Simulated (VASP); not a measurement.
# Ag2O (P-3m1) in VASP: equation of state

Aim: energy against volume of Ag2O in PBE, for its equilibrium volume and stiffness.

All numbers are computed with VASP 6.6.1; they aren't measurements. Logs are shortened: lines on timing, memory, paths and dates and some standing lists are left out, and cuts for length are marked.

## (1) Starting point

The structure is trigonal, space group P-3m1 (No. 164). Conventional cell: a = 3.215 Å, b = 3.215 Å, c = 4.989 Å, α = 90.00°, β = 90.00°, γ = 120.00°. Ag (site symmetry 3m) is surrounded by 3 O at 2.35 Å. O (site symmetry -3m) is surrounded by 6 Ag at 2.35 Å.

The cell comes from a database or a generator and needn't be the stable form of this composition.

## (2) Equation of state, PBE, 14.00 Å³/atom (volume scaled by 0.94)

File INCAR:

```
PREC = Accurate ; ENCUT = 520
EDIFF = 1E-7 ; ISMEAR = -1
SIGMA = 0.05 ; LREAL = False
LASPH = True ; NELM = 100
ALGO = Normal ; ISIF = 2
LWAVE = False ; LCHARG = False
GGA = PE ; NBANDS = 21
```

File KPOINTS:

```
regular mesh
0
Gamma
  10 10 6
```

File POSCAR:

```
Ag2O
1.0
    3.1498277973      0.0000000000      0.0000000000
   -1.5749138986      2.7278308900      0.0000000000
    0.0000000000      0.0000000000      4.8867113439
Ag O
2 1
Direct
    0.3333333333      0.6666666667      0.7126210000
    0.6666666667      0.3333333333      0.2873790000
    0.0000000000      0.0000000000      0.0000000000
```

Potentials or basis: VASP PAW PBE potentials, release 64 (Ag, O).

The run is started by

```bash
> cat potpaw_PBE.64/Ag/POTCAR potpaw_PBE.64/O/POTCAR > POTCAR
> mpirun -np 1 vasp_std > vasp.out
```

OUTCAR:

```text
PREC = Accurate
   ENCUT = 520
   EDIFF = 1E-7
   ISMEAR = -1
   LREAL = False
   LASPH = True
   NELM = 100
   ISIF = 2
   GGA = PE

 ion  position               nearest neighbor table
   1  0.333  0.667  0.713-   3 2.30   3 2.30   3 2.30   2 2.76   2 2.76   2 2.76   2 3.35   2 3.35
                             2 3.35
   2  0.667  0.333  0.287-   3 2.30   3 2.30   3 2.30   1 2.76   1 2.76   1 2.76   1 3.35   1 3.35
                             1 3.35
   3  0.000  0.000  0.000-   1 2.30   2 2.30   1 2.30   2 2.30   2 2.30   1 2.30

  LATTYP: Found a hexagonal cell.
 ALAT       =     3.1498277973
 C/A-ratio  =     1.5514217470

  Lattice vectors:

 A1 = (   3.1498277973,   0.0000000000,   0.0000000000)
 A2 = (  -1.5749138986,   2.7278308900,   0.0000000000)
 A3 = (   0.0000000000,   0.0000000000,   4.8867113439)

Analysis of symmetry for initial positions (statically):
=====================================================================
 Subroutine PRICEL returns:
 Original cell was already a primitive cell.

 Routine SETGRP: Setting up the symmetry group for a
 hexagonal supercell.

 Subroutine GETGRP returns: Found 12 space group operations
 (whereof 12 operations were pure point group operations)
 out of a pool of 24 trial point group operations.

The static configuration has the point symmetry D_3d.

Analysis of symmetry for dynamics (positions and initial velocities):
=====================================================================
 Subroutine PRICEL returns:
 Original cell was already a primitive cell.

 Routine SETGRP: Setting up the symmetry group for a
 hexagonal supercell.

 Subroutine GETGRP returns: Found 12 space group operations
 (whereof 12 operations were pure point group operations)
 out of a pool of 24 trial point group operations.

The dynamic configuration has the point symmetry D_3d.

 Subroutine INISYM returns: Found 12 space group operations
 (whereof 12 operations are pure point group operations),
 and found     1 'primitive' translations

----------------------------------------------------------------------------------------

                                     Primitive cell

  volume of cell :      41.9876

  direct lattice vectors                    reciprocal lattice vectors
     3.149827797  0.000000000  0.000000000     0.317477673  0.183295820  0.000000000
    -1.574913899  2.727830890  0.000000000     0.000000000  0.366591640  0.000000000
     0.000000000  0.000000000  4.886711344     0.000000000  0.000000000  0.204636601

  length of vectors
     3.149827797  3.149827797  4.886711344     0.366591640  0.366591640  0.204636601

[... 110 lines left out ...]
   EDIFFG = 0.1E-05   stopping-criterion for IOM
   NSW    =      0    number of steps for IOM
   IBRION =     -1    ionic relax: 0-MD 1-quasi-New 2-CG
   NFREE  =      0    steps in history (QN), initial steepest desc. (CG)
   ISIF   =      2    stress and relaxation
   ISYM   =      2    0-nonsym 1-usesym 2-fastsym
   POTIM  = 0.5000    time-step for ionic-motion
   TEBEG  =    0.0;   TEEND  =   0.0 temperature during run
   PSTRESS=    0.0 pullay stress
   NELECT =      28.0000    total number of electrons
   NUPDOWN=      -1.0000    fix difference up-down
   EMIN   =  10.00;   EMAX   =-10.00  energy-range for DOS
   EFERMI =   0.00;   METHOD = LEGACY
   ISMEAR =    -1;   SIGMA  =   0.05  broadening in eV -4-tet -1-fermi 0-gaus
   EFERMI_NEDOS =   21; number of points for ismear=-14 and -15
   IALGO  =     38    algorithm
   IMIX   =      4    mixing-type and parameters
     AMIX     =   0.40;   BMIX     =  1.00
     AMIX_MAG =   1.60;   BMIX_MAG =  1.00
  volume/ion in A,a.u.               =      14.00        94.45
  Fermi-wavevector in a.u.,A,eV,Ry     =   1.430278  2.702834 27.833381  2.045696
  Thomas-Fermi vector in A             =   2.550141
   LORBIT       =      0    0 simple, 1 ext, 2 COOP (PROOUT), +10 PAW based schemes
   GGA     = PE    functional components
   LHFCALC =     F    Hartree Fock is set to
   AEXX    =    0.0000 exact exchange contribution
   IVDW    =     0    specifies the selected vdW correction
   LEPSILON=     F    determine dielectric tensor
   LRPA    =     F    only Hartree local field effects (RPA)
 non-spin polarized calculation
  energy-cutoff  :      520.00
  volume of cell :       41.99
 maximum number of plane-waves:      1146
   NGX = 11   NGY = 11   NGZ = 19

 number of electron      27.9999989 magnetization

 Free energy of the ion-electron system (eV)
  ---------------------------------------------------
  ext. energy  EPLUGINS =         0.00000000
  ---------------------------------------------------
  free energy    TOTEN  =       -10.31373216 eV

  energy without entropy =      -10.29697118  energy(sigma->0) =      -10.30535167

 E-fermi :   6.5965     XC(G=0): -12.0175

 val. band max:        6.5801991356   @ k =  -0.1000   0.3000   0.1667
 cond. band min:       6.6188301458   @ k =   0.2000   0.0000   0.0000
 fundamental gap:      0.0386310102
 Fermi energy:         6.5964532718

 k-point     1 :       0.0000    0.0000    0.0000
  band No.  band energies     occupation
      1     -11.0639      2.00000
      2       0.6928      2.00000
      3       2.2198      2.00000
      4       2.2198      2.00000
      5       2.3550      2.00000
      6       2.7221      2.00000
[... 949 lines left out ...]
     20      20.2207      0.00000
     21      22.3909      0.00000

 [... further k-points ...]

------------------------ aborting loop because EDIFF is reached ----------------------------------------

  FORCE on cell =-STRESS in cart. coord.  units (eV):
  Direction    XX          YY          ZZ          XY          YZ          ZX
  --------------------------------------------------------------------------------------
  -------------------------------------------------------------------------------------
  Total        1.4106996      1.4106996      1.8664553      0.0000000      0.0000000      0.0000000
  in kB       53.8299763     53.8299763     71.2208619      0.0000000      0.0000000      0.0000000
  external PRESSURE =      59.6269381 kB  Pullay stress =       0.0000000 kB

 VOLUME and BASIS-vectors are now :
 -----------------------------------------------------------------------------
  energy-cutoff  :      520.00
  volume of cell :       41.99
      direct lattice vectors                 reciprocal lattice vectors
     3.149827797  0.000000000  0.000000000     0.317477673  0.183295820  0.000000000
    -1.574913899  2.727830890  0.000000000     0.000000000  0.366591640  0.000000000
     0.000000000  0.000000000  4.886711344     0.000000000  0.000000000  0.204636601

 POSITION                                       TOTAL-FORCE (eV/Angst)
 -----------------------------------------------------------------------------------
     -0.00000      1.81855      3.48237         0.000000      0.000000     -0.232417
      1.57491      0.90928      1.40434        -0.000000     -0.000000      0.232417
      0.00000      0.00000      0.00000         0.000000      0.000000      0.000000
 -----------------------------------------------------------------------------------
    total drift:                                0.000000     -0.000000      0.000000

  FREE ENERGIE OF THE ION-ELECTRON SYSTEM (eV)
  ---------------------------------------------------
  free  energy   TOTEN  =       -10.3137321564 eV

  energy  without entropy=      -10.2969711818  energy(sigma->0) =      -10.30535167
```

Run time: 27 s. Hardware: 1 thread of AMD EPYC 9R45 (Zen 5), shared host; peak memory 0.16 GiB.

Results:

* Free energy: -10.3137 eV
* Pressure: 6.0 GPa
* Largest force: 0.232 eV/Å
* Band gap on the k mesh: none (metal or under the smearing width)

## (3) Equation of state, PBE, 14.29 Å³/atom (volume scaled by 0.96)

File INCAR:

```
SYSTEM = Ag2O
ALGO = Normal
EDIFF = 1E-7
ENCUT = 520
GGA = PE
ISIF = 2
ISMEAR = -1
LASPH = .True.
LCHARG = .False.
LREAL = .False.
LWAVE = .False.
NBANDS = 21
NELM = 80
PREC = Accurate
SIGMA = 0.05
```

File KPOINTS:

```
k-points
0
Gamma
  10 10 6
  0 0 0
```

File POSCAR:

```
Ag2O
1.0
    3.1720104140      0.0000000000      0.0000000000
   -1.5860052070      2.7470415996      0.0000000000
    0.0000000000      0.0000000000      4.9211259379
Ag O
2 1
Direct
    0.3333333333      0.6666666667      0.7126210000
    0.6666666667      0.3333333333      0.2873790000
    0.0000000000      0.0000000000      0.0000000000
```

Potentials or basis: VASP PAW PBE potentials, release 64 (Ag, O).

The run is started by

```bash
> cat potpaw_PBE.64/Ag/POTCAR potpaw_PBE.64/O/POTCAR > POTCAR
> mpirun -np 1 vasp_std > vasp.out
```

Wall time 29 s (1 thread of AMD EPYC 9R45 (Zen 5), shared host); peak memory 0.17 GiB.

The run converged. Its results:

| Property | Result |
| --- | --- |
| Free energy | -10.3400 eV |
| Pressure | 3.2 GPa |
| Largest force | 0.161 eV/Å |
| Band gap on the k mesh | none (metal or under the smearing width) |

## (4) Equation of state, PBE, 14.59 Å³/atom (volume scaled by 0.98)

File INCAR:

```
SYSTEM = Ag2O
  PREC = Accurate
  ENCUT = 520
  EDIFF = 1E-7
  ISMEAR = -1
  SIGMA = 0.05
  LREAL = .FALSE.
  LASPH = .TRUE.
  NELM = 80
  ALGO = Normal
  ISIF = 2
  LWAVE = .FALSE.
  LCHARG = .FALSE.
  GGA = PE
  NBANDS = 21
```

File KPOINTS:

```
Automatic mesh
0
G
  10 10 6
  0 0 0
```

File POSCAR:

```
Ag2O
1.0
    3.1938870392      0.0000000000      0.0000000000
   -1.5969435196      2.7659873128      0.0000000000
    0.0000000000      0.0000000000      4.9550658100
Ag O
2 1
Direct
    0.3333333333      0.6666666667      0.7126210000
    0.6666666667      0.3333333333      0.2873790000
    0.0000000000      0.0000000000      0.0000000000
```

The run is started by

```bash
> cat potpaw_PBE.64/Ag/POTCAR potpaw_PBE.64/O/POTCAR > POTCAR
> mpirun -np 1 vasp_std > vasp.out
```

It took 32 s on 1 thread of AMD EPYC 9R45 (Zen 5), shared host; peak memory 0.16 GiB.

It converged, with:

| Item | Value |
| --- | --- |
| Free energy | -10.3521 eV |
| Pressure | 0.8 GPa |
| Largest force | 0.093 eV/Å |
| Band gap on the k mesh | none (metal or under the smearing width) |

## (5) Equation of state, PBE, 15.19 Å³/atom (volume scaled by 1.02)

File INCAR:

```
SYSTEM = Ag2O
PREC = Accurate
ENCUT = 520
EDIFF = 1E-7
ISMEAR = -1
SIGMA = 0.05
LREAL = .FALSE.
LASPH = .TRUE.
NELM = 60
ALGO = Normal
ISIF = 2
LWAVE = .FALSE.
LCHARG = .FALSE.
GGA = PE
NBANDS = 21
```

KPOINTS is that of step 4.

File POSCAR:

```
Ag2O
1.0
    3.2367631224      0.0000000000      0.0000000000
   -1.6183815612      2.8031190901      0.0000000000
    0.0000000000      0.0000000000      5.0215846979
Ag O
2 1
Direct
    0.3333333333      0.6666666667      0.7126210000
    0.6666666667      0.3333333333      0.2873790000
    0.0000000000      0.0000000000      0.0000000000
```

The run is started by

```bash
> cat potpaw_PBE.64/Ag/POTCAR potpaw_PBE.64/O/POTCAR > POTCAR
> mpirun -np 1 vasp_std > vasp.out
```

Wall time 36 s (1 thread of AMD EPYC 9R45 (Zen 5), shared host); peak memory 0.17 GiB.

The run converged. Its results:

| Property | Result |
| --- | --- |
| Free energy | -10.3400 eV |
| Pressure | -3.1 GPa |
| Largest force | 0.030 eV/Å |
| Band gap on the k mesh | none (metal or under the smearing width) |

## (6) Equation of state, PBE, 15.48 Å³/atom (volume scaled by 1.04)

File INCAR:

```
PREC = Accurate
ENCUT = 520
EDIFF = 1E-7
ISMEAR = -1
SIGMA = 0.05
LREAL = F
LASPH = T
NELM = 80
ALGO = Normal
ISIF = 2
LWAVE = F
LCHARG = F
GGA = PE
NBANDS = 21
```

File KPOINTS:

```
Automatic mesh
0
Gamma
  10 10 6
```

File POSCAR:

```
Ag2O
1.0
    3.2577816537      0.0000000000      0.0000000000
   -1.6288908268      2.8213216721      0.0000000000
    0.0000000000      0.0000000000      5.0541933044
Ag O
2 1
Direct
    0.3333333333      0.6666666667      0.7126210000
    0.6666666667      0.3333333333      0.2873790000
    0.0000000000      0.0000000000      0.0000000000
```

Potentials or basis: VASP PAW PBE potentials, release 64 (Ag, O).

The run is started by

```bash
> cat potpaw_PBE.64/Ag/POTCAR potpaw_PBE.64/O/POTCAR > POTCAR
> mpirun -np 1 vasp_std > vasp.out
```

Run time: 35 s. Hardware: 1 thread of AMD EPYC 9R45 (Zen 5), shared host; peak memory 0.17 GiB.

The run converged. Its results:

```
Free energy            : -10.3188 eV
Pressure               : -4.7 GPa
Largest force          : 0.086 eV/Å
Band gap on the k mesh : none (metal or under the smearing width)
```

## (7) Equation of state, PBE, 15.78 Å³/atom (volume scaled by 1.06)

File INCAR:

```
SYSTEM = Ag2O
PREC     = Accurate       ! precision mode
ENCUT    = 520            ! plane-wave cutoff, eV
EDIFF    = 1E-7           ! SCF threshold, eV
ISMEAR   = -1             ! smearing method
SIGMA    = 0.05           ! smearing width, eV
LREAL    = .False.        ! projectors in reciprocal space
LASPH    = .True.         ! aspherical terms in the spheres
NELM     = 80             ! most SCF steps
ALGO     = Normal         ! electronic algorithm
ISIF     = 2              ! what is computed and relaxed
LWAVE    = .False.        ! write WAVECAR
LCHARG   = .False.        ! write CHGCAR
GGA      = PE             ! functional
NBANDS   = 21             ! bands
```

File KPOINTS:

```
Automatic mesh
0
Gamma
  10 10 6
  0 0 0
```

File POSCAR:

```
Ag2O
1.0
    3.2785324148      0.0000000000      0.0000000000
   -1.6392662074      2.8392923584      0.0000000000
    0.0000000000      0.0000000000      5.0863864865
Ag O
2 1
Direct
    0.3333333333      0.6666666667      0.7126210000
    0.6666666667      0.3333333333      0.2873790000
    0.0000000000      0.0000000000      0.0000000000
```

The run is started by

```bash
> cat potpaw_PBE.64/Ag/POTCAR potpaw_PBE.64/O/POTCAR > POTCAR
> mpirun -np 1 vasp_std > vasp.out
```

It took 36 s on 1 thread of AMD EPYC 9R45 (Zen 5), shared host; peak memory 0.17 GiB.

It converged, with:

* Free energy: -10.2891 eV
* Pressure: -6.2 GPa
* Largest force: 0.139 eV/Å
* Band gap on the k mesh: none (metal or under the smearing width)

## (8) Equation of state, PBE

Potentials or basis: VASP PAW PBE potentials, release 64 (Ag, O).

This step only gathers the single runs of the series.

What came out:

* Equilibrium volume: 14.73 Å³/atom
* Bulk modulus at fixed shape and positions: 105 GPa
* Pressure derivative of the bulk modulus: 5.4

Energy against volume, from the lowest point:
| volume (Å³/atom) | energy (meV/atom) |
| --- | --- |
| 13.996 | 12.79 |
| 14.294 | 4.02 |
| 14.591 | 0.00 |
| 14.889 | 0.17 |
| 15.187 | 4.02 |
| 15.485 | 11.09 |
| 15.783 | 20.99 |

Caveat: the cell was scaled at fixed shape and fractional positions, which overstates the stiffness of a crystal with free parameters, most of all of layers and chains.
